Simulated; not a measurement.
# Fe (P-1): convergence with n extra bands

Aim: find how far n extra bands must go before the results for Fe settle, at PBE. This setting moves, with any that are tied to it; all else stays.

Everything below comes from runs of the program. Logs are shortened: lines on timing, memory, paths and dates and some standing lists are left out, and cuts for length are marked.

### Step 1. The crystal as given

The typed cell holds 1 atom: a = 2.482 Å, b = 2.514 Å, c = 2.525 Å, α = 60.17°, β = 60.18°, γ = 58.97°.

This isn't the form of Fe at room conditions, which is bcc.

### Step 2. With n extra bands 2

File input.yaml:

```yaml
crystal:
  lattice:
    - [0.02466418, 1.74031518, 1.7688144]
    - [1.76939145, 0.00757973, 1.78589885]
    - [1.79126234, 1.77927053, -0.01429116]
  atoms:
    - { symbol: Fe, position: [0.0, 0.0, 0.0], spin: 3.0 }
hamiltonian:
  xc: pbe
  pseudopotentials: { kind: nc, source: spms }
magnetization:
  spin_polarized: true
kpoints:
  mp_grid: { grid: [9, 9, 9] }
scf:
  occupations: { method: gaussian, width: 0.1 }
  n_extra_bands: 2
output:
  forces: true
  stress: true
  eigenvalues: true
```

Potentials or basis: SPMS NC.

On the command line:

```console
$ dft run input.yaml --threads 2 --pin off --max-ram 5632MiB --backend cpu --events-out ev --progress --plain --runs-dir out
```

Output:

```text
Warning: the band count 10 (scf.n_extra_bands) hosts the net moment |M| = 3.0000 μB (N_el = 16) but caps the reachable moment at 2·n_bands − N_el = 4.0000 μB, below the 14 bands that the automatic rule leaves for it — a moment growing past the seed, or the majority channel's smearing tail, pins there with fewer empty majority states than that count leaves; raise or omit scf.n_extra_bands unless the cap is intended
Warning: RAYON_NUM_THREADS=2 ignored (pool sized by the plan → 2); use --threads N
scf.n_extra_bands = 2 over 8 filled bands (N_el = 16.0): the run solves 10 bands
Engine: dft, aarch64-unknown-linux-gnu
Pseudopotentials: kind: nc
Pseudopotential: Fe, nc, valence charge 16, recommended cutoff 870.764359871616 eV (normal), Fe.nc.paw
Functional definition: PBE
  parameter kappa = 0.804
  parameter beta = 0.06672455060314922
  exchange = pbe_x(kappa = kappa, mu = beta*pi^2/3)
  correlation = pbe_c(beta = beta)
Crystal: 1 atoms, lattice volume = 11.078 Å³
Basis set: ecut = 870.764359871616 eV, 631 PW (Γ), exchange–correlation on 48×50×50 points (8 copies of the dense FFT grid, shifted against one another)
Bands: 10, of which v1, the nominal top of the filled ones, is band 8 counted from 1 (7 counted from 0)
Symmetry: 2 space group operations
Space group: P-1 (ITA 2), of the structure as read, at distance tolerance 2.2e-5 Å
Magnetic group: BNS 2.4 (UNI 4), of the structure as read, at distance tolerance 2.2e-5 Å
k-points: 365 of 729
Non-local potential: Fe, projectors of the file, l = 0: 2, l = 1: 2, l = 2: 2
Initial density: superposition of atomic densities (chi_scale 0.1, normalization cell)
Starting moments: Σ|m| = 3 μB on 1 of 1 site
Initial wavefunctions: pseudopotential atomic-orbital guess
Functional: x = pbe(κ = 0.804, μ = 0.2195149727645171), c = pbe(β = 0.06672455060314922)
iter 1 solved again at ethr=8.24e-4 eV; its pass at ethr=3.10e-3 eV (dr2=1.32e-1 eV) is discarded
SCF iter   1: F=—  HF=-3186.366069 eV  |F-HF|=—  |Δ(HF+E_count)|=         —  Δρ=1.40e-1 (↑1.40e-1 ↓1.18e-1)  dr2=1.32e-1  dr2_m=1.65e0  M=2.380 μB ∫|m|=2.389 μB  β_m=0.30  ethr=8.24e-4  ⟨swp⟩=1.0  Hψ=45504  notcnv=0
preconditioner: auto → none  [metal: Δε(μ)=0.001 eV  Ē_g=4.684 eV  σ=0.100 eV  W_gap=0.01  n_scr=0 (ndim 8)  ℏωp=31.6 eV  f_vac=0.000  D(μ)=2.01/eV (n_scr^D=26)]
SCF iter   2: F=—  HF=-3186.495307 eV  |F-HF|=—  |Δ(HF+E_count)|=   1.29e-1  Δρ=9.25e-2 (↑9.25e-2 ↓8.78e-2)  dr2=1.26e-2  dr2_m=8.16e-1  M=2.415 μB ∫|m|=2.433 μB  β_m=0.30  ethr=8.24e-4  ⟨swp⟩=2.1  Hψ=12277  notcnv=0
spin-set hold released at iteration 2 (site moments show no strong build): the magnetisation degrees of freedom join the quasi-Newton model from the next iteration; the mixer history was kept
SCF iter   3: F=—  HF=-3186.581996 eV  |F-HF|=—  |Δ(HF+E_count)|=   8.67e-2  Δρ=6.46e-2 (↑6.43e-2 ↓6.46e-2)  dr2=2.97e-3  dr2_m=4.18e-1  M=2.418 μB ∫|m|=2.448 μB  β_m=0.05  ethr=7.85e-5  ⟨swp⟩=2.0  Hψ=13483  notcnv=0
SCF iter   4: F=—  HF=-3186.612505 eV  |F-HF|=—  |Δ(HF+E_count)|=   3.05e-2  Δρ=5.46e-2 (↑5.30e-2 ↓5.46e-2)  dr2=2.21e-3  dr2_m=2.91e-1  M=2.419 μB ∫|m|=2.456 μB  β_m=0.44  ethr=1.85e-5  ⟨swp⟩=2.0  Hψ=12307  notcnv=0
SCF iter   5: F=—  HF=-3186.688270 eV  |F-HF|=—  |Δ(HF+E_count)|=   7.58e-2  Δρ=1.32e-2 (↑1.21e-2 ↓1.32e-2)  dr2=2.45e-4  dr2_m=1.61e-2  M=2.423 μB ∫|m|=2.497 μB  β_m=0.78  ethr=1.38e-5  ⟨swp⟩=2.4  Hψ=15350  notcnv=0
SCF iter   6: F=—  HF=-3186.695536 eV  |F-HF|=—  |Δ(HF+E_count)|=   7.27e-3  Δρ=4.32e-3 (↑4.32e-3 ↓2.17e-3)  dr2=5.04e-4  dr2_m=1.00e-3  M=2.443 μB ∫|m|=2.535 μB  β_m=0.89  ethr=1.53e-6  ⟨swp⟩=2.6  Hψ=16260  notcnv=0
SCF iter   7: F=—  HF=-3186.695975 eV  |F-HF|=—  |Δ(HF+E_count)|=   4.40e-4  Δρ=1.75e-3 (↑1.75e-3 ↓1.12e-3)  dr2=5.33e-5  dr2_m=1.96e-4  M=2.464 μB ∫|m|=2.561 μB  β_m=0.95  ethr=1.53e-6  ⟨swp⟩=2.8  Hψ=14311  notcnv=0
SCF iter   8: F=—  HF=-3186.696087 eV  |F-HF|=—  |Δ(HF+E_count)|=   1.12e-4  Δρ=5.81e-4 (↑5.81e-4 ↓5.62e-4)  dr2=1.20e-5  dr2_m=2.44e-5  M=2.475 μB ∫|m|=2.574 μB  β_m=0.97  ethr=3.33e-7  ⟨swp⟩=2.2  Hψ=13576  notcnv=0
SCF iter   9: F=—  HF=-3186.696104 eV  |F-HF|=—  |Δ(HF+E_count)|=   1.69e-5  Δρ=2.59e-4 (↑1.49e-4 ↓2.59e-4)  dr2=4.15e-6  dr2_m=1.65e-6  M=2.479 μB ∫|m|=2.578 μB  β_m=0.93  ethr=7.51e-8  ⟨swp⟩=2.1  Hψ=13242  notcnv=0
SCF iter  10: F=—  HF=-3186.696104 eV  |F-HF|=—  |Δ(HF+E_count)|=   2.18e-8  Δρ=5.94e-5 (↑4.11e-5 ↓5.94e-5)  dr2=1.21e-7  dr2_m=1.69e-7  M=2.480 μB ∫|m|=2.579 μB  β_m=0.96  ethr=2.60e-8  ⟨swp⟩=2.4  Hψ=12538  notcnv=0
SCF iter  11: F=—  HF=-3186.696104 eV  |F-HF|=—  |Δ(HF+E_count)|=   1.33e-7  Δρ=2.51e-5 (↑2.51e-5 ↓1.74e-5)  dr2=6.23e-8  dr2_m=2.34e-8  M=2.480 μB ∫|m|=2.579 μB  β_m=0.94  ethr=6.25e-10  ⟨swp⟩=5.1  Hψ=32894  notcnv=0
SCF iter  12: F=-3186.696104 eV  HF=-3186.696104 eV  |F-HF|=1.71e-9  |Δ(HF+E_count)|=   7.65e-9  Δρ=5.14e-6 (↑5.14e-6 ↓4.38e-6)  dr2=2.84e-9  dr2_m=1.13e-9  M=2.480 μB ∫|m|=2.579 μB  ethr=3.89e-10  ⟨swp⟩=3.9  Hψ=23591  notcnv=0
SCF 1 converged in 12 iterations: F = -3186.696104 eV  dr2 = 2.84e-9
SCF converged after 12 iterations
Magnetization: 2.4799 μB (9.2399 up, 6.7601 down)
Absolute magnetization: 2.5791 μB (∫|ρ↑−ρ↓|)
Spin contamination: 0.0400 ħ² per cell (⟨S²⟩ above its minimum at these occupations)
Per-site moments (μB) at R_I (Å): [(2.510086391135618, 1.0143422192305969)]
Free energy (F): -3186.696104 eV
Harris-Foulkes:  -3186.696104 eV  (|F-HF|=1.71e-9)
Internal energy: -3186.690372 eV  (E = F + TS)
E sigma→0 (E₀):  -3186.693238 eV
Entropy (-TS):   -0.005732 eV (-5.732 meV/atom)
Fermi energy:    20.768705 eV
--- Per-component energies (eV) ---
  E_band       = -177.447147
  E_kinetic    = 1254.480312
  E_local      = -1388.075345  (includes V_loc(G=0)·N_el)
  E_nonlocal   = -883.201103
  E_hartree    = 643.320424
  E_xc         = -425.370945
  E_vxc        = -447.289596  (∫ρ·V_xc dr)
  E_ewald      = -2387.843715
  E_smearing   = -0.005732  (= −TS)
  E_closure    = -0.000000  (closes the sum)
  Σ components = -3186.696104   (vs F -3186.696104, Δ=0.00e0)
--- Forces (eV/Å), atoms counted from 1 ---
  atom   1  Fe     0.00000000     0.00000000     0.00000000
  max |Σ_I F_I| component: 0.00e0 eV/Å
--- Stress (GPa, compression-positive) ---
       17.274219       0.392315       0.472134
        0.392315      15.081308      -0.112895
        0.472134      -0.112895      19.936884
  P = ⅓ Tr σ = 17.4308 GPa (174.308 kbar)
--- Band table (eV; the first three rows and the last of 730) ---
  k-point 0 ↑: bands = ["-67.0176", "-33.1802", "-33.1524", "-33.1170", "12.0530", "18.1418", "18.2074", "18.3653", "19.3332", "19.4017"]
  k-point 1 ↑: bands = ["-67.0087", "-33.2296", "-33.1597", "-33.1241", "12.5263", "18.0124", "18.3043", "18.4702", "19.3051", "19.3685"]
  k-point 2 ↑: bands = ["-66.9860", "-33.3565", "-33.1763", "-33.1408", "13.7976", "17.8205", "18.3641", "18.5491", "19.4477", "19.4974"]
  k-point 364 ↓: bands = ["-65.0359", "-31.0344", "-30.6768", "-30.6453", "17.3883", "20.0987", "20.6865", "20.8489", "23.1852", "24.3534"]
```

It took 7.5 s on 2 threads of Arm Neoverse V2, shared host; peak memory 0.4 GiB.

What came out:

- Free energy: -3186.6961 eV
- Pressure: 17.4 GPa
- Band gap on the k mesh: none (metal or under the smearing width)
- Net moment: 2.48 μB per cell
- Absolute moment: 2.58 μB per cell
- Site moments: Fe +2.51 μB

### Step 3. With n extra bands 4

input.yaml, as its differences from that of step 2:

```diff
@@ -16,3 +16,3 @@
   occupations: { method: gaussian, width: 0.1 }
-  n_extra_bands: 2
+  n_extra_bands: 4
 output:
```

Potentials or basis: SPMS NC.

On the command line:

```console
$ dft run input.yaml --threads 2 --pin off --max-ram 5632MiB --backend cpu --events-out ev --progress --plain --runs-dir out
```

It took 7.5 s on 2 threads of Arm Neoverse V2, shared host; peak memory 0.41 GiB.

What came out:

- Free energy: -3186.6961 eV
- Pressure: 17.4 GPa
- Band gap on the k mesh: none (metal or under the smearing width)
- Net moment: 2.48 μB per cell
- Absolute moment: 2.58 μB per cell
- Site moments: Fe +2.51 μB

### Step 4. With n extra bands 8

input.yaml, as its differences from that of step 3:

```diff
@@ -16,3 +16,3 @@
   occupations: { method: gaussian, width: 0.1 }
-  n_extra_bands: 4
+  n_extra_bands: 8
 output:
```

On the command line:

```console
$ dft run input.yaml --threads 2 --pin off --max-ram 5632MiB --backend cpu --events-out ev --progress --plain --runs-dir out
```

Wall time 9.5 s (2 threads of Arm Neoverse V2, shared host); peak memory 0.45 GiB.

The run converged. Its results:

```
Free energy            : -3186.6961 eV
Pressure               : 17.4 GPa
Band gap on the k mesh : none (metal or under the smearing width)
Net moment             : 2.48 μB per cell
Absolute moment        : 2.58 μB per cell
Site moments           : Fe +2.51 μB
```

### Step 5. With n extra bands 16

input.yaml, as its differences from that of step 4:

```diff
@@ -16,3 +16,3 @@
   occupations: { method: gaussian, width: 0.1 }
-  n_extra_bands: 8
+  n_extra_bands: 16
 output:
```

On the command line:

```console
$ dft run input.yaml --threads 2 --pin off --max-ram 5632MiB --backend cpu --events-out ev --progress --plain --runs-dir out
```

Wall time 13 s (2 threads of Arm Neoverse V2, shared host); peak memory 0.52 GiB.

It converged, with:

* Free energy: -3186.6961 eV
* Pressure: 17.4 GPa
* Band gap on the k mesh: none (metal or under the smearing width)
* Net moment: 2.48 μB per cell
* Absolute moment: 2.58 μB per cell
* Site moments: Fe +2.51 μB

### Step 6. With n extra bands 32

input.yaml, as its differences from that of step 5:

```diff
@@ -16,3 +16,3 @@
   occupations: { method: gaussian, width: 0.1 }
-  n_extra_bands: 16
+  n_extra_bands: 32
 output:
```

Potentials or basis: SPMS NC.

On the command line:

```console
$ dft run input.yaml --threads 2 --pin off --max-ram 5632MiB --backend cpu --events-out ev --progress --plain --runs-dir out
```

Wall time 18 s (2 threads of Arm Neoverse V2, shared host); peak memory 0.65 GiB.

It converged, with:

```
Free energy            : -3186.6961 eV
Pressure               : 17.4 GPa
Band gap on the k mesh : none (metal or under the smearing width)
Net moment             : 2.48 μB per cell
Absolute moment        : 2.58 μB per cell
Site moments           : Fe +2.51 μB
```

### Step 7. Result

| n extra bands | energy less the tightest run, at zero smearing (meV/atom) | SCF cycles | CPU time (s) | peak memory (GiB) |
| --- | --- | --- | --- | --- |
| 2 | 0.00 | 12 | 14 | 0.4 |
| 4 | 0.00 | 12 | 14 | 0.41 |
| 8 | 0.00 | 12 | 18 | 0.45 |
| 16 | 0.00 | 12 | 24 | 0.52 |
| 32 | 0.00 | 12 | 32 | 0.65 |

Against the tightest run, the energy stays within 1 meV/atom from 2 on. The tightest run that finished is the yardstick and may itself not be fully converged.

Caveats: so large a pressure means that the cell lies far from this level's equilibrium, or that cutoff or potentials fall short.
